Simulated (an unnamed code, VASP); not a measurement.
Two plane-wave programs on TiSe

```xyz
4
Lattice="3.5351 0.0000 0.0000 -1.7676 3.0615 0.0000 0.0000 0.0000 6.1783" Properties=species:S:1:pos:R:3 pbc="T T T"
Se    1.7676    1.0205    4.6337
Se    0.0000    2.0410    1.5446
Ti    0.0000    0.0000    3.0891
Ti    0.0000    0.0000    0.0000
```

Change from the starting cell: volume scaled by 0.98.

Alike in both runs: task single point; functional PBE; k mesh 9 × 9 × 5; occupations fermi-dirac, width 0.05 eV; no spin polarisation.

```csv
,VASP,unnamed code
version,VASP 6.6.1,unnamed code
potentials or method,"VASP PAW PBE potentials, release 64 (Se, Ti_sv)",unnamed-code PAW
plane-wave cutoff (eV),520,420
valence electrons in the cell,36,56
```

|  | VASP | unnamed code | unnamed code less VASP |
| --- | --- | --- | --- |
| gap on the k mesh at the Fermi level (eV) | none | none | - |
| pressure (GPa) | 7.5 | 7.3 | -0.20 |
| largest component of the traceless stress (GPa) | 7.40 | 7.39 | -0.004 |

A gap of «none» marks a metal or a gap that the smearing closes. The two sets of potentials don't hold the same shells in valence.

Cost of the runs:

- unnamed code: 2.3 s of wall time on 2 threads of an Arm Neoverse V1, started by `dft run input.yaml --threads 2 --pin off --max-ram 5120MiB --backend cpu --events-out ev --progress --plain --runs-dir out`.

Each time is that of a single run on a host shared with other jobs, which can slow it. A time includes anything else that the run computed. The unnamed code was a development build. These times show the scale of the cost.
